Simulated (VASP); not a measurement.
# GaSe in VASP: further runs

Runs on GaSe. Level: PBE. Tasks: single point.

All numbers are computed with VASP 6.6.1; they aren't measurements. Logs are shortened: lines on timing, memory, paths and dates and some standing lists are left out, and cuts for length are marked.

### 1 Starting point

The cell holds a slab with vacuum, 4 atoms: a = 3.742 Å, b = 3.742 Å, c = 10.776 Å, α = 90.00°, β = 90.00°, γ = 120.00°.

### 2 Single point, PBE

Contents of INCAR:

```
SYSTEM = GaSe
PREC = Accurate
ENCUT = 460
EDIFF = 1E-7
ISMEAR = 0
SIGMA = 0.05
LREAL = .False.
LASPH = .True.
NELM = 120
ALGO = Normal
ISIF = 2
LWAVE = .False.
LCHARG = .False.
GGA = PE
NBANDS = 31
LVHAR = .True.
LVACPOTAV = .True.
IDIPOL = 3
```

Contents of KPOINTS:

```
Automatic mesh
0
Gamma
  7 7 1
  0 0 0
```

Contents of POSCAR:

```
GaSe
1.0
    3.7420000000      0.0000000000      0.0000000000
   -1.8710000000      3.2406670600      0.0000000000
    0.0000000000      0.0000000000     10.7757000000
Se Ga
2 2
Direct
    0.3333333333      0.6666666667      0.2784041872
    0.3333333333      0.6666666667      0.7215958128
    0.6666666667      0.3333333333      0.3921567044
    0.6666666667      0.3333333333      0.6078432956
```

Potentials or basis: VASP PAW PBE potentials, release 64 (Se, Ga_d).

Started as:

```console
> cat potpaw_PBE.64/Se/POTCAR potpaw_PBE.64/Ga_d/POTCAR > POTCAR
> mpirun -np 1 vasp_std > vasp.out
```

OUTCAR:

```text
SYSTEM = GaSe
   PREC = Accurate
   ENCUT = 460
   EDIFF = 1E-7
   ISMEAR = 0
   LREAL = .False.
   LASPH = .True.
   NELM = 120
   ISIF = 2
   GGA = PE

 Found      8 irreducible k-points:

 Following reciprocal coordinates:
            Coordinates               Weight
  0.000000  0.000000  0.000000      1.000000
  0.142857  0.000000  0.000000      6.000000
  0.285714  0.000000  0.000000      6.000000
  0.428571 -0.000000  0.000000      6.000000
  0.142857  0.142857  0.000000      6.000000
  0.285714  0.142857  0.000000     12.000000
   k-points           NKPTS =      8   k-points in BZ     NKDIM =      8   number of bands    NBANDS=     31
   number of dos      NEDOS =    301   number of ions     NIONS =      4
   total plane-waves  NPLWV =  62720
   dimension x,y,z NGX =    28 NGY =   28 NGZ =   80
   dimension x,y,z NGXF=    56 NGYF=   56 NGZF=  160
   ions per type =               2   2
   NGX,Y,Z   is equivalent  to a cutoff of  12.44, 12.44, 12.34 a.u.
   NGXF,Y,Z  is equivalent  to a cutoff of  24.88, 24.88, 24.68 a.u.
 SYSTEM =  GaSe
   PREC   = accura    normal or accurate (medium, high low for compatibility)
   ISTART =      0    job   : 0-new  1-cont  2-samecut
   ICHARG =      2    charge: 1-file 2-atom 10-const
   ISPIN  =      1    spin polarized calculation?
   LNONCOLLINEAR =      F non collinear calculations
   LSORBIT =      F    spin-orbit coupling
   LASPH  =      T    aspherical Exc in radial PAW
   ENCUT  =  460.0 eV  33.81 Ry    5.81 a.u.   6.54  6.54 18.84*2*pi/ulx,y,z
   NELM   =    120;   NELMIN=  2; NELMDL= -5     # of ELM steps
   EDIFF  = 0.1E-06   stopping-criterion for ELM
   LREAL  =      F    real-space projection
   EDIFFG = 0.1E-05   stopping-criterion for IOM
   NSW    =      0    number of steps for IOM
   IBRION =     -1    ionic relax: 0-MD 1-quasi-New 2-CG
   NFREE  =      0    steps in history (QN), initial steepest desc. (CG)
   ISIF   =      2    stress and relaxation
   ISYM   =      2    0-nonsym 1-usesym 2-fastsym
   POTIM  = 0.5000    time-step for ionic-motion
   TEBEG  =    0.0;   TEEND  =   0.0 temperature during run
   PSTRESS=    0.0 pullay stress
   NELECT =      38.0000    total number of electrons
   NUPDOWN=      -1.0000    fix difference up-down
   EMIN   =  10.00;   EMAX   =-10.00  energy-range for DOS
   EFERMI =   0.00;   METHOD = LEGACY
   ISMEAR =     0;   SIGMA  =   0.05  broadening in eV -4-tet -1-fermi 0-gaus
   EFERMI_NEDOS =   21; number of points for ismear=-14 and -15
   IALGO  =     38    algorithm
   IMIX   =      4    mixing-type and parameters
     AMIX     =   0.40;   BMIX     =  1.00
     AMIX_MAG =   1.60;   BMIX_MAG =  1.00
  volume/ion in A,a.u.               =      32.67       220.46
  Fermi-wavevector in a.u.,A,eV,Ry     =   1.084613  2.049621 16.005694  1.176385
  Thomas-Fermi vector in A             =   2.220707
   LORBIT       =      0    0 simple, 1 ext, 2 COOP (PROOUT), +10 PAW based schemes
   GGA     = PE    functional components
   LHFCALC =     F    Hartree Fock is set to
   AEXX    =    0.0000 exact exchange contribution
   IVDW    =     0    specifies the selected vdW correction
   LEPSILON=     F    determine dielectric tensor
   LRPA    =     F    only Hartree local field effects (RPA)
 non-spin polarized calculation
 Gauss-broadening in eV      SIGMA  =   0.05
  energy-cutoff  :      460.00
  volume of cell :      130.67
 maximum number of plane-waves:      2953
 NGX is ok and might be reduce to    28
   NGX = 13   NGY = 13   NGZ = 37

 number of electron      38.0000010 magnetization

 Free energy of the ion-electron system (eV)
  ---------------------------------------------------
  ext. energy  EPLUGINS =         0.00000000
  ---------------------------------------------------
  free energy    TOTEN  =       -15.07679339 eV

  energy without entropy =      -15.07679339  energy(sigma->0) =      -15.07679339

 E-fermi :   0.5158     XC(G=0):  -7.4751

 val. band max:        0.2795284809   @ k =   0.1429   0.0000   0.0000
 cond. band min:       2.7865900497   @ k =   0.4286  -0.0000   0.0000
 fundamental gap:      2.5070615688
 Fermi energy:         0.5157719931

 k-point     1 :       0.0000    0.0000    0.0000
  band No.  band energies     occupation
      1     -14.0319      2.00000
      2     -13.8482      2.00000
      3     -13.8482      2.00000
      4     -13.7661      2.00000
      5     -13.7661      2.00000
      6     -13.7389      2.00000
[... 23 lines left out ...]
     30      10.5516      0.00000
     31      10.5516      0.00000

 k-point     2 :       0.1429    0.0000    0.0000
  band No.  band energies     occupation
      1     -14.0290      2.00000
      2     -13.8936      2.00000
      3     -13.8487      2.00000
      4     -13.7813      2.00000
      5     -13.7732      2.00000
      6     -13.7579      2.00000
[... 23 lines left out ...]
     30      10.2351      0.00000
     31      10.4908      0.00000

 k-point     3 :       0.2857    0.0000    0.0000
  band No.  band energies     occupation
      1     -14.0243      2.00000
      2     -13.9672      2.00000
      3     -13.8536      2.00000
      4     -13.8508      2.00000
      5     -13.7842      2.00000
      6     -13.7383      2.00000
[... 23 lines left out ...]
     30       9.9807      0.00000
     31      11.1941      0.00000

 k-point     4 :       0.4286   -0.0000    0.0000
  band No.  band energies     occupation
      1     -14.0304      2.00000
      2     -14.0017      2.00000
      3     -13.8969      2.00000
      4     -13.8531      2.00000
      5     -13.7921      2.00000
      6     -13.7217      2.00000
[... 23 lines left out ...]
     30      10.9594      0.00000
     31      11.7785      0.00000

 k-point     5 :       0.1429    0.1429    0.0000
  band No.  band energies     occupation
      1     -14.0249      2.00000
      2     -13.9483      2.00000
      3     -13.8519      2.00000
      4     -13.8348      2.00000
      5     -13.7787      2.00000
      6     -13.7467      2.00000
[... 23 lines left out ...]
     30      10.3186      0.00000
     31      11.0416      0.00000

 k-point     6 :       0.2857    0.1429    0.0000
  band No.  band energies     occupation
      1     -14.0235      2.00000
      2     -13.9952      2.00000
      3     -13.8850      2.00000
      4     -13.8575      2.00000
      5     -13.7841      2.00000
      6     -13.7325      2.00000
[... 23 lines left out ...]
     30      10.3590      0.00000
     31      11.6363      0.00000

 [... further k-points ...]

------------------------ aborting loop because EDIFF is reached ----------------------------------------

 dipolmoment           0.000000      0.000000     -0.000000 electrons x Angstroem

  FORCE on cell =-STRESS in cart. coord.  units (eV):
  Direction    XX          YY          ZZ          XY          YZ          ZX
  --------------------------------------------------------------------------------------
  -------------------------------------------------------------------------------------
  Total        1.0611157      1.0611157      2.3439435      0.0000000      0.0000000     -0.0000000
  in kB       13.0103699     13.0103699     28.7391578      0.0000000      0.0000000     -0.0000000
  external PRESSURE =      18.2532992 kB  Pullay stress =       0.0000000 kB

 VOLUME and BASIS-vectors are now :
 -----------------------------------------------------------------------------
  energy-cutoff  :      460.00
  volume of cell :      130.67
      direct lattice vectors                 reciprocal lattice vectors
     3.742000000  0.000000000  0.000000000     0.267236772  0.154289222  0.000000000
    -1.871000000  3.240667060  0.000000000     0.000000000  0.308578444  0.000000000
     0.000000000  0.000000000 10.775700000     0.000000000  0.000000000  0.092801396

 POSITION                                       TOTAL-FORCE (eV/Angst)
 -----------------------------------------------------------------------------------
     -0.00000      2.16044      3.00000         0.000000     -0.000000      0.107338
     -0.00000      2.16044      7.77570         0.000000      0.000000     -0.107338
      1.87100      1.08022      4.22576        -0.000000      0.000000     -1.279688
      1.87100      1.08022      6.54994        -0.000000      0.000000      1.279688
 -----------------------------------------------------------------------------------
    total drift:                               -0.000002      0.000001      0.000000

  FREE ENERGIE OF THE ION-ELECTRON SYSTEM (eV)
  ---------------------------------------------------
  free  energy   TOTEN  =       -15.0767933922 eV

  energy  without entropy=      -15.0767933922  energy(sigma->0) =      -15.07679339
```

OSZICAR:

```text
N       E                     dE             d eps       ncg     rms          rms(c)
DAV:   1     0.309039848184E+03    0.30904E+03   -0.16329E+04   545   0.144E+03
DAV:   2     0.278496023581E+02   -0.28119E+03   -0.26352E+03   540   0.430E+02
DAV:   3    -0.136070648391E+02   -0.41457E+02   -0.41048E+02   602   0.119E+02
DAV:   4    -0.153048321236E+02   -0.16978E+01   -0.16952E+01   603   0.281E+01
DAV:   5    -0.153426738658E+02   -0.37842E-01   -0.37837E-01   566   0.378E+00    0.517E+00
DAV:   6    -0.151189876755E+02    0.22369E+00   -0.33815E-01   753   0.940E+00    0.317E+00
DAV:   7    -0.150762319083E+02    0.42756E-01   -0.21228E-01   591   0.260E+00    0.712E-01
DAV:   8    -0.150762713815E+02   -0.39473E-04   -0.27008E-02   625   0.151E+00    0.272E-01
DAV:   9    -0.150767051173E+02   -0.43374E-03   -0.42429E-03   532   0.633E-01    0.106E-01
DAV:  10    -0.150767801747E+02   -0.75057E-04   -0.62050E-04   617   0.208E-01    0.414E-02
DAV:  11    -0.150768205989E+02   -0.40424E-04   -0.30276E-04   549   0.769E-02    0.244E-02
DAV:  12    -0.150768014731E+02    0.19126E-04   -0.49835E-05   588   0.335E-02    0.158E-02
DAV:  13    -0.150767921252E+02    0.93479E-05   -0.18036E-05   517   0.229E-02    0.736E-03
DAV:  14    -0.150767930214E+02   -0.89621E-06   -0.12654E-06   617   0.891E-03    0.340E-03
DAV:  15    -0.150767934704E+02   -0.44893E-06   -0.82709E-07   538   0.886E-03    0.646E-04
DAV:  16    -0.150767933922E+02    0.78137E-07   -0.38536E-08   453   0.164E-03
   1 F= -.15076793E+02 E0= -.15076793E+02  d E =-.696606E-12
```

stdout:

```text
POSCAR found type information on POSCAR SeGa
 POSCAR found :  2 types and       4 ions
 scaLAPACK will be used
 LDA part: xc-table for (Slater+PW92), standard interpolation
 POSCAR, INCAR and KPOINTS ok, starting setup
 FFT: planning ... GRIDC
 FFT: planning ... GRID_SOFT
 FFT: planning ... GRID
 WAVECAR not read
 entering main loop
```

Run time: 33 s. Hardware: 1 thread of Intel Xeon Platinum 8259CL at 2.50GHz (Skylake/Cascade Lake), shared host; peak memory 0.24 GiB.

These settings aren't checked as converged: the numbers below hold their error.

Results:

```yaml
Free_energy: -15.0768 eV
Largest_force: 1.280 eV/Å
Band_gap_on_the_k_mesh: 2.51 eV, indirect (least direct gap 2.57 eV)
```

### 3 Single point, PBE

This run uses another cell than the first one, of 50.86 Å³/atom, 1.557 times its volume.

Edit INCAR of step 2 so:

```diff
@@ -2,3 +2,3 @@
 PREC = Accurate
-ENCUT = 460
+ENCUT = 340
 EDIFF = 1E-7
@@ -13,2 +13,5 @@
 LCHARG = .False.
+LDIPOL = .True.
+IDIPOL = 3
+DIPOL = 0.5 0.5 0.500
 GGA = PE
@@ -17,2 +20 @@
 LVACPOTAV = .True.
-IDIPOL = 3
```

KPOINTS is that of step 2.

Contents of POSCAR:

```
GaSe
1.0
    3.7420000000      0.0000000000      0.0000000000
   -1.8710000000      3.2406670600      0.0000000000
    0.0000000000      0.0000000000     16.7757000000
Se Ga
2 2
Direct
    0.3333333333      0.6666666667      0.3576601871
    0.3333333333      0.6666666667      0.6423398129
    0.6666666667      0.3333333333      0.4307279577
    0.6666666667      0.3333333333      0.5692720423
```

Potentials or basis: VASP PAW PBE potentials, release 64 (Se, Ga_d).

Started as:

```console
> cat potpaw_PBE.64/Se/POTCAR potpaw_PBE.64/Ga_d/POTCAR > POTCAR
> mpirun -np 1 vasp_std > vasp.out
```

OUTCAR:

```text
SYSTEM = GaSe
   PREC = Accurate
   ENCUT = 340
   EDIFF = 1E-7
   ISMEAR = 0
   LREAL = .False.
   LASPH = .True.
   NELM = 120
   ISIF = 2
   GGA = PE

 Found      8 irreducible k-points:

 Following reciprocal coordinates:
            Coordinates               Weight
  0.000000  0.000000  0.000000      1.000000
  0.142857  0.000000  0.000000      6.000000
  0.285714  0.000000  0.000000      6.000000
  0.428571  0.000000  0.000000      6.000000
  0.142857  0.142857  0.000000      6.000000
  0.285714  0.142857  0.000000     12.000000
[... 290 lines left out ...]
  -------------------------------------------------------------------------------------
  Total        1.0712078      1.0712078      2.3280663      0.0000000      0.0000000      0.0000000
  in kB        8.4365611      8.4365611     18.3352602      0.0000000      0.0000000      0.0000000
  external PRESSURE =      11.7361275 kB  Pullay stress =       0.0000000 kB

 VOLUME and BASIS-vectors are now :
 -----------------------------------------------------------------------------
  energy-cutoff  :      340.00
  volume of cell :      203.43
      direct lattice vectors                 reciprocal lattice vectors
     3.742000000  0.000000000  0.000000000     0.267236772  0.154289222  0.000000000
    -1.871000000  3.240667060  0.000000000     0.000000000  0.308578444  0.000000000
     0.000000000  0.000000000 16.775700000     0.000000000  0.000000000  0.059610031

 POSITION                                       TOTAL-FORCE (eV/Angst)
 -----------------------------------------------------------------------------------
     -0.00000      2.16044      6.00000        -0.000000      0.000000      0.113077
     -0.00000      2.16044     10.77570        -0.000000      0.000000     -0.113077
      1.87100      1.08022      7.22576         0.000000      0.000000     -1.259055
      1.87100      1.08022      9.54994         0.000000     -0.000000      1.259055
 -----------------------------------------------------------------------------------
    total drift:                               -0.000005      0.000003      0.000000

  FREE ENERGIE OF THE ION-ELECTRON SYSTEM (eV)
  ---------------------------------------------------
  free  energy   TOTEN  =       -15.0693806998 eV

  energy  without entropy=      -15.0693806998  energy(sigma->0) =      -15.06938070

 vacuum level on the upper side and lower side of the slab         4.043         4.043
```

OSZICAR:

```text
N       E                     dE             d eps       ncg     rms          rms(c)
DAV:   1     0.242118448707E+03    0.24212E+03   -0.14235E+04   542   0.995E+02
DAV:   2     0.168327215539E+02   -0.22529E+03   -0.21596E+03   586   0.289E+02
DAV:   3    -0.139990774554E+02   -0.30832E+02   -0.30534E+02   611   0.988E+01
[... 12 lines left out ...]
DAV:  16    -0.150693533263E+02   -0.21576E-04   -0.64174E-07   582   0.824E-03    0.243E-03
DAV:  17    -0.150693790577E+02   -0.25731E-04   -0.10002E-06   446   0.300E-03    0.728E-04
DAV:  18    -0.150693800855E+02   -0.10278E-05   -0.45324E-08   469   0.255E-03    0.359E-04
DAV:  19    -0.150693806789E+02   -0.59348E-06   -0.39574E-08   396   0.102E-03    0.179E-04
DAV:  20    -0.150693806998E+02   -0.20803E-07   -0.47465E-09   460   0.776E-04
   1 F= -.15069381E+02 E0= -.15069381E+02  d E =-.812167E-13
```

stdout:

```text
POSCAR found type information on POSCAR SeGa
 POSCAR found :  2 types and       4 ions
 scaLAPACK will be used
 LDA part: xc-table for (Slater+PW92), standard interpolation
 POSCAR, INCAR and KPOINTS ok, starting setup
 FFT: planning ... GRIDC
 FFT: planning ... GRID_SOFT
 FFT: planning ... GRID
 WAVECAR not read
 entering main loop
 -----------------------------------------------------------------------------
|                                                                             |
|           W    W    AA    RRRRR   N    N  II  N    N   GGGG   !!!           |
|           W    W   A  A   R    R  NN   N  II  NN   N  G    G  !!!           |
|           W    W  A    A  R    R  N N  N  II  N N  N  G       !!!           |
|           W WW W  AAAAAA  RRRRR   N  N N  II  N  N N  G  GGG   !            |
|           WW  WW  A    A  R   R   N   NN  II  N   NN  G    G                |
|           W    W  A    A  R    R  N    N  II  N    N   GGGG   !!!           |
|                                                                             |
|     Did not find any points to average over, which means that no vacuum     |
|     field-free region was found. Please increase the size of  your cell     |
|     in the dimension of the dipole correction to obtain accurate            |
|     workfunction values.                                                    |
|                                                                             |
 -----------------------------------------------------------------------------
```

Wall time 36 s (1 thread of Intel Xeon Platinum 8259CL at 2.50GHz (Skylake/Cascade Lake), shared host); peak memory 0.23 GiB.

These settings aren't checked as converged: the numbers below hold their error.

What came out:

| Item | Value |
| --- | --- |
| Free energy | -15.0694 eV |
| Largest force | 1.259 eV/Å |
| Band gap on the k mesh | 2.39 eV, indirect (least direct gap 2.48 eV) |
| Ionisation potential of the upper face | 5.97 eV |

Caveat: the cutoff is under 1.25 times the usual one of these potentials, so pressure, stress and relaxed cells hold a basis-set (Pulay) error.

### 4 Single point, PBE

This run uses another cell than the first one, of 69.05 Å³/atom, 2.114 times its volume.

Edit INCAR of step 3 so:

```diff
@@ -2,3 +2,3 @@
 PREC = Accurate
-ENCUT = 340
+ENCUT = 460
 EDIFF = 1E-7
```

Contents of KPOINTS:

```
Automatic mesh
0
Gamma
  5 5 1
  0 0 0
```

Contents of POSCAR:

```
GaSe
1.0
    3.7420000000      0.0000000000      0.0000000000
   -1.8710000000      3.2406670600      0.0000000000
    0.0000000000      0.0000000000     22.7757000000
Se Ga
2 2
Direct
    0.3333333333      0.6666666667      0.3951579973
    0.3333333333      0.6666666667      0.6048420027
    0.6666666667      0.3333333333      0.4489768920
    0.6666666667      0.3333333333      0.5510231080
```

Started as:

```console
> cat potpaw_PBE.64/Se/POTCAR potpaw_PBE.64/Ga_d/POTCAR > POTCAR
> mpirun -np 1 vasp_std > vasp.out
```

It took 66 s on 1 thread of Intel Xeon Platinum 8259CL at 2.50GHz (Skylake/Cascade Lake), shared host; peak memory 0.34 GiB.

The run converged, but some of its settings lie outside the range that counts as converged, so its numbers aren't taken as properties of the slab.

Results:

- Free energy: -15.0338 eV
- Largest force: 1.265 eV/Å
- Band gap on the k mesh: 2.44 eV, indirect (least direct gap 2.48 eV)
- Ionisation potential of the upper face: 6.01 eV
